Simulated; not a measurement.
## Sensitivity of the gradients in Zr7N4O8 to the input

This input was run with an electronic-structure code:

```yaml
crystal:
  lattice:
    - [6.231377, 0.0, 0.0]
    - [-0.998296, 6.209167, 0.0]
    - [-1.11165, -1.374009, 6.241456]
  atoms:
    - { symbol: Zr, position: [0.278874, 0.126845, 0.619286] }
    - { symbol: Zr, position: [0.0, 0.0, 0.0] }
    - { symbol: Zr, position: [0.840799, 0.385003, 0.678237] }
    - { symbol: Zr, position: [0.604538, 0.324479, 0.134377] }
    - { symbol: Zr, position: [0.395462, 0.675521, 0.865623] }
    - { symbol: Zr, position: [0.159201, 0.614997, 0.321763] }
    - { symbol: Zr, position: [0.721126, 0.873155, 0.380714] }
    - { symbol: "N", position: [0.931136, 0.075278, 0.682718] }
    - { symbol: "N", position: [0.565575, 0.406091, 0.818272] }
    - { symbol: "N", position: [0.434425, 0.593909, 0.181728] }
    - { symbol: "N", position: [0.068864, 0.924722, 0.317282] }
    - { symbol: O, position: [0.323226, 0.08245, 0.952371] }
    - { symbol: O, position: [0.577655, 0.16904, 0.407061] }
    - { symbol: O, position: [0.94398, 0.328052, 0.108206] }
    - { symbol: O, position: [0.184202, 0.428751, 0.569521] }
    - { symbol: O, position: [0.815798, 0.571249, 0.430479] }
    - { symbol: O, position: [0.05602, 0.671948, 0.891794] }
    - { symbol: O, position: [0.422345, 0.83096, 0.592939] }
    - { symbol: O, position: [0.676774, 0.91755, 0.047629] }
kpoints:
  mp_grid: { grid: [4, 4, 4] }
scf:
  occupations: { method: fermi_dirac, width: 0.02 }
hamiltonian:
  xc: pbe
  pseudopotentials: { kind: paw }
output:
  forces: true
  stress: true
  populations: true
  efg:
    quadrupole_moments_barn: { Zr: -0.176, "N": 0.02044, O: -0.02558 }
    contact_densities: true
basis:
  ecutwfc: "600 eV"
```

It converged. Of its output the block on the nuclei alone is shown, without the SCF iterations, energies, forces and stress (one atom of each set):

```
--- PAW observables at the nuclei: V_zz in 10²¹ V/m², potentials from the cell's mean, atoms counted from 1 ---
  atom   1  Zr V_zz =    +9.941481   η = 0.3200   by run symmetry: allowed   C_q = -42.3076 MHz
            electrostatic potential = -5925.144677 V   contact ρ = 490524.182817 e/Å³
  atom   2  Zr V_zz =   +12.788825   η = 0.5213   by run symmetry: allowed   C_q = -54.4249 MHz
            electrostatic potential = -5925.492051 V   contact ρ = 490529.872607 e/Å³
  atom   3  Zr V_zz =    +8.728292   η = 0.1801   by run symmetry: allowed   C_q = -37.1447 MHz
            electrostatic potential = -5925.424330 V   contact ρ = 490527.091616 e/Å³
  atom   4  Zr V_zz =    -7.346831   η = 0.6303   by run symmetry: allowed   C_q = +31.2656 MHz
            electrostatic potential = -5925.213123 V   contact ρ = 490526.312518 e/Å³
  atom   8  N  V_zz =    -1.131420   η = 0.8036   by run symmetry: allowed   C_q = -0.5592 MHz
            electrostatic potential = -520.140525 V   contact ρ = 1415.301045 e/Å³
  atom   9  N  V_zz =    +1.190919   η = 0.5828   by run symmetry: allowed   C_q = +0.5886 MHz
            electrostatic potential = -520.148617 V   contact ρ = 1415.242619 e/Å³
  atom  12  O  V_zz =    -2.380416   η = 0.9315   by run symmetry: allowed   C_q = +1.4723 MHz
            electrostatic potential = -627.245653 V   contact ρ = 2157.033469 e/Å³
  atom  13  O  V_zz =    +2.160349   η = 0.3923   by run symmetry: allowed   C_q = -1.3362 MHz
            electrostatic potential = -627.309105 V   contact ρ = 2157.076426 e/Å³
  atom  14  O  V_zz =    +1.544528   η = 0.6293   by run symmetry: allowed   C_q = -0.9553 MHz
            electrostatic potential = -627.288340 V   contact ρ = 2157.012712 e/Å³
  atom  15  O  V_zz =    +1.908025   η = 0.9303   by run symmetry: allowed   C_q = -1.1802 MHz
            electrostatic potential = -627.247484 V   contact ρ = 2156.753354 e/Å³
```

Task: Can these gradients be trusted, and how do they compare with a run on standard settings?

Result: They agree with the standard run. Against the standard input the change is `basis.ecutwfc`: not typed → 600 eV. A site carries the number of its first atom; V_zz in 10²¹ V/m².

| site | atom | V_zz standard | η standard | V_zz here | η here |
| --- | --- | --- | --- | --- | --- |
| Zr1 | 1 | 9.95 | 0.32 | 9.94 | 0.32 |
| Zr2 | 2 | 12.79 | 0.52 | 12.79 | 0.52 |
| Zr3 | 3 | 8.73 | 0.18 | 8.73 | 0.18 |
| Zr4 | 4 | -7.35 | 0.63 | -7.35 | 0.63 |
| N8 | 8 | -1.13 | 0.80 | -1.13 | 0.80 |
| N9 | 9 | 1.19 | 0.59 | 1.19 | 0.58 |
| O12 | 12 | -2.37 | 0.93 | -2.38 | 0.93 |
| O13 | 13 | 2.16 | 0.39 | 2.16 | 0.39 |
| O14 | 14 | 1.54 | 0.62 | 1.54 | 0.63 |
| O15 | 15 | 1.90 | 0.93 | 1.91 | 0.93 |

No V_zz moves by more than 0.01. SCF iterations: 8 and 8.

On the reference run: Without spin–orbit coupling (the program notes it for Zr) the gradients can shift by some per cent, and by up to a factor of two, as the program warns.

Cost: of two timed runs behind this (inputs of 19 atoms), the shorter took 1.7 min of wall time and the longer 2.5 min, on one thread of Arm Neoverse V1. Launch command: `dft run input.yaml --threads 1 --pin off --max-ram 2560MiB --backend cpu --events-out ev --progress --plain --runs-dir out`. The hosts were shared, and the program was a development build.
